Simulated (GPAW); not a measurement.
A calculation with GPAW 26.7.0 of GaAs (ASE script, structure typed inline):

run.py

```python
from ase import Atoms
from ase.dft.bandgap import bandgap
from ase.io import write
from ase.units import Bohr, GPa
from gpaw import GPAW, PW
from gpaw.elf import elf_from_dft_calculation

atoms = Atoms(['As', 'Ga'],
              cell=[[2.675063, 0.0, 0.0],
                    [0.0, 5.269478, 0.0],
                    [0.0, 0.0, 2.8221]],
              scaled_positions=[[0.0, 0.0, 0.000613],
                                [0.0, 0.5, 0.649387]],
              pbc=True)

calc = GPAW(mode=PW(600),
            xc='PBE',
            kpts={'size': (10, 5, 9), 'gamma': True},
            occupations={'name': 'fermi-dirac', 'width': 0.05},
            nbands=11,
            convergence={'density': 1e-05, 'energy': 1e-05},
            maxiter=150,
            txt='gpaw.txt')
atoms.calc = calc
energy = atoms.get_potential_energy()
forces = atoms.get_forces()
stress = atoms.get_stress()
calc.write('gs.gpw')
write('result.traj', atoms)
print(f'Energy: {energy:.6f} eV')
print('Forces (eV/A):')
print(forces.round(4))
print('Stress (GPa):', (stress / GPa).round(3))
print('Fermi level:', round(calc.get_fermi_level(), 4), 'eV')
print(f'Gap: {bandgap(calc)[0]:.4f} eV, direct: {bandgap(calc, direct=True)[0]:.4f} eV')

# fields on the real-space grid
write('density.cube', atoms, data=calc.get_pseudo_density() * Bohr**3)
write('potential.cube', atoms, data=calc.get_electrostatic_potential())
write('elf.cube', atoms, data=elf_from_dft_calculation(calc).data)
```

Potentials or basis: GPAW PAW data sets (gpaw-data 1.2.1), pw.

The run is started by

```console
$ OMP_NUM_THREADS=1 python run.py
```

Measurements of this composition are mostly on another form, of space group No. 216.

**Question.** Write the same calculation in another form: cli, structure from a P1 CIF.

**Answer.** As run:

The input GaAs.cif:

```cif
data_GaAs
_cell_length_a 2.67506300
_cell_length_b 5.26947800
_cell_length_c 2.82210000
_cell_angle_alpha 90.00000000
_cell_angle_beta 90.00000000
_cell_angle_gamma 90.00000000
_space_group_name_H-M_alt 'P1'
_space_group_name_Hall 'P 1'
_space_group_IT_number 1
loop_
_space_group_symop_operation_xyz
'x,y,z'
loop_
_atom_site_label
_atom_site_type_symbol
_atom_site_symmetry_multiplicity
_atom_site_Wyckoff_symbol
_atom_site_fract_x
_atom_site_fract_y
_atom_site_fract_z
_atom_site_occupancy
As1 As 1 a 0.0000000000 0.0000000000 0.0006130000 1
Ga1 Ga 1 a 0.0000000000 0.5000000000 0.6493870000 1
```

Potentials or basis: GPAW PAW data sets (gpaw-data 1.2.1), pw.

Run with:

```bash
$ OMP_NUM_THREADS=1 gpaw run GaAs.cif -p 'mode=PW(600),xc=PBE,kpts={size:(10,5,9),gamma:True},occupations={name:fermi-dirac,width:0.05},nbands=11,convergence={density:1e-05,energy:1e-05},maxiter=150,txt=gpaw.txt' --properties efs -w gs.gpw
```

Both were run:

|  | ASE script, structure typed inline | cli, structure from a P1 CIF |
| --- | --- | --- |
| Pressure | 0.1 GPa | 0.1 GPa |
| Largest force | 0.052 eV/Å | 0.052 eV/Å |
| Band gap on the k mesh | none (metal or under the smearing width) | none (metal or under the smearing width) |

Keys that steer only the numerical path or the files written may differ.

Cost: two timed runs behind this (PBE single point; inputs of 2 atoms) needed 12 s of wall time each, on one thread of Intel Xeon Platinum 8581C (Emerald Rapids). The hosts were shared with other jobs.
